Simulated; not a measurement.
Runs of the program on CaCd. Symmetry: Pm-3m, No. 221, cubic system. The conventional cell has a = 3.809 Å, b = 3.809 Å, c = 3.809 Å, α = 90.00°, β = 90.00°, γ = 90.00°. Around Cd (site symmetry m-3m) lie 8 Ca at 3.30 Å. Ca (site symmetry m-3m) is surrounded by 8 Cd at 3.30 Å. The cell comes from a database or a generator and needn't be the stable form of this composition.

```csv
task,level,spin,cell,cutoff (eV),smearing,gap on the mesh (eV),pressure (GPa),relaxed volume (Å³/atom)
single point,RPBE,off,as given,420,gaussian 0.1 eV,none,2.8,-
relaxation of cell and atoms,BLYP+D4,off,relaxed,420,fermi-dirac 0.05 eV,none,0.0,(b)
single point,PBE,off,as given,420,gaussian 0.02 eV,none,1.0,-
relaxation of cell and atoms,RPBE+D4,"collinear, ferromagnetic start",relaxed,420,methfessel-paxton 0.1 eV,none,0.0,28.20
single point,r2SCAN+rVV10,off,as given,500,methfessel-paxton 0.2 eV,none,(a),-
```

Alike in all rows: potentials or basis built-in PAW; k mesh 7 × 7 × 7.

Problem. Fill in the values left out.

Solution. (a) -0.4; (b) 27.76.

Caveats: the PAW data sets come from PBE, with cores solved anew for the run's functional, which leaves a small shift of forces and pressure (some runs); pairwise dispersion overbinds metals, which lowers pressure and volume (some runs); the plane-wave basis is chosen anew once the cell has moved, so the energies of steps on either side of that aren't comparable (some runs); the starting moments weren't kept (some runs).

A k mesh can miss the band edges, and the runs leave out spin-orbit coupling on Cd.

A gap of «none» marks a metal or a gap under the smearing width.

Run times: 5 timed runs behind this (inputs of 2 atoms) took 0.62 to 5.4 s of wall time each (median 2.2 s), on 2 threads of Arm Neoverse V2. Among them: PBE single point, 0.62 s; RPBE single point, 0.64 s; BLYP+D4 cell relaxation, 2.2 s; RPBE+D4 cell relaxation, 5.4 s. The times give a sense of scale, and aren't a controlled comparison. The hosts were shared, so the times are rough. The program was a development build.
